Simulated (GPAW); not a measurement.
**BeCo in GPAW: convergence with convergence criteria**

Input of the first run (convergence criteria density=0.001 energy=0.01 eigenstates=0.0001); the others differ in this setting and in those tied to it:

The input run.py:

```python
from ase import Atoms
from ase.dft.bandgap import bandgap
from ase.io import write
from ase.units import GPa
from gpaw import GPAW, PW

atoms = Atoms(['Co', 'Be'],
              cell=[[2.606, 0.0, 0.0],
                    [0.0, 2.606, 0.0],
                    [0.0, 0.0, 2.606]],
              scaled_positions=[[0.5, 0.5, 0.5],
                                [0.0, 0.0, 0.0]],
              pbc=True)
atoms.set_initial_magnetic_moments([2.0, 0.0])

calc = GPAW(mode=PW(800),
            xc='PBE',
            kpts={'size': (10, 10, 10), 'gamma': True},
            occupations={'name': 'fermi-dirac', 'width': 0.05},
            nbands=15,
            convergence={'density': 0.001, 'energy': 0.01, 'eigenstates': 0.0001},
            maxiter=100,
            txt='gpaw.txt')
atoms.calc = calc
energy = atoms.get_potential_energy()
forces = atoms.get_forces()
stress = atoms.get_stress()
calc.write('gs.gpw')
write('result.traj', atoms)
print(f'Energy: {energy:.6f} eV')
print('Forces (eV/A):')
print(forces.round(4))
print('Stress (GPa):', (stress / GPa).round(3))
print('Moments:', calc.get_magnetic_moments().round(3))
print('Fermi level:', round(calc.get_fermi_level(), 4), 'eV')
print(f'Gap: {bandgap(calc)[0]:.4f} eV, direct: {bandgap(calc, direct=True)[0]:.4f} eV')
```

Potentials or basis: GPAW PAW data sets (gpaw-data 1.2.1), pw.

Launch:

```bash
$ OMP_NUM_THREADS=1 python run.py
```

Hardware: 1 thread of AMD EPYC 9R45 96-Core Processor (Zen 5), with other jobs on the host.

| convergence criteria | energy less the tightest run, at zero smearing (meV/atom) | SCF cycles | CPU time (s) | peak memory (GiB) |
| --- | --- | --- | --- | --- |
| density=0.001 energy=0.01 eigenstates=0.0001 | 0.00 | 8 | 9.9 | 0.17 |
| default | 0.00 | 10 | 12 | 0.17 |
| density=1e-05 energy=1e-05 | 0.00 | 12 | 13 | 0.17 |
| density=1e-05 forces=0.0001 | 0.00 | 13 | 14 | 0.17 |
| density=1e-06 energy=1e-06 eigenstates=1e-10 | 0.00 | 14 | 15 | 0.17 |

Against the tightest run, the energy stays within 1 meV/atom from density=0.001 energy=0.01 eigenstates=0.0001 on. The tightest run that finished is the yardstick and may itself not be fully converged.
